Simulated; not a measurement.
# Two runs on SnP

The cell is COD entry 4343767, as deposited and not checked against the literature; nothing was relaxed.

First run: DFT, PBEsol, all-electron LAPW, scalar-relativistic.

Command: `dft run input.yaml --threads 1 --pin off --max-ram 2048MiB --backend cpu --events-out ev --progress --plain --runs-dir out` The run took 83 s on 1 thread of Arm Neoverse V1, on a shared host.

```yaml
crystal:
  lattice:
    - [-1.9155, 1.9155, 2.9815]
    - [1.9155, -1.9155, 2.9815]
    - [1.9155, 1.9155, -2.9815]
  atoms:
    - { symbol: Sn, position: [0.0, 0.0, 0.0] }
    - { symbol: P, position: [0.428, 0.428, 0.0] }
kpoints:
  mp_grid: { grid: [13, 13, 13] }
  band_path:
    path:
      - [0.0, 0.0, 0.0]
      - [0.0, 0.0, 0.5]
      - [0.25, 0.25, 0.25]
      - [0.0, 0.5, 0.0]
      - [0.0, 0.0, 0.0]
      - [0.5, 0.5, -0.5]
      - [0.3531893066, 0.6468106934, -0.3531893066]
      - [-0.3531893066, 0.3531893066, 0.3531893066]
      - [0.0, 0.0, 0.0]
    npoints: 5
scf:
  occupations: { method: fermi_dirac, width: 0.05 }
hamiltonian:
  xc: pbesol
  pseudopotentials: { kind: all_electron, lapw: { basis_error: 0.0005 } }
output:
  forces: true
  stress: true
  eigenvalues: true
```

Result: converged; pressure -0.04 GPa; largest force 0.372 eV/Å; 9 SCF iterations.

No spin–orbit coupling, which matters for the heavy atoms here.

A second run of a changed input logged this at its end:

```
Error: YAML parse error: error: line 34 column 3: unknown field `ENCUT`, expected one of ecutwfc, ecutrho_ratio, smooth_cutoff_half_width, xc_grid, low_memory, fft_grid_basis, precision, gaussian, splines
  --> <input>:34:3
   |
32 |   eigenvalues: true
33 | basis:
34 |   ENCUT: 60
   |   ^ unknown field `ENCUT`, expected one of ecutwfc, ecutrho_ratio, smooth_cutoff_half_width, xc_grid, low_memory, fft_grid_basis, precision, gaussian, splines
```

Task: What was wrong with the input?

Result: A keyword of another program, by this change (others could give a like log):
```diff
@@ -23,4 +23,5 @@
 scf:
   occupations: { method: fermi_dirac, width: 0.05 }
+  max_iter: 80
 hamiltonian:
   xc: pbesol
@@ -30,3 +31,5 @@
   stress: true
   eigenvalues: true
+basis:
+  ENCUT: 60
```
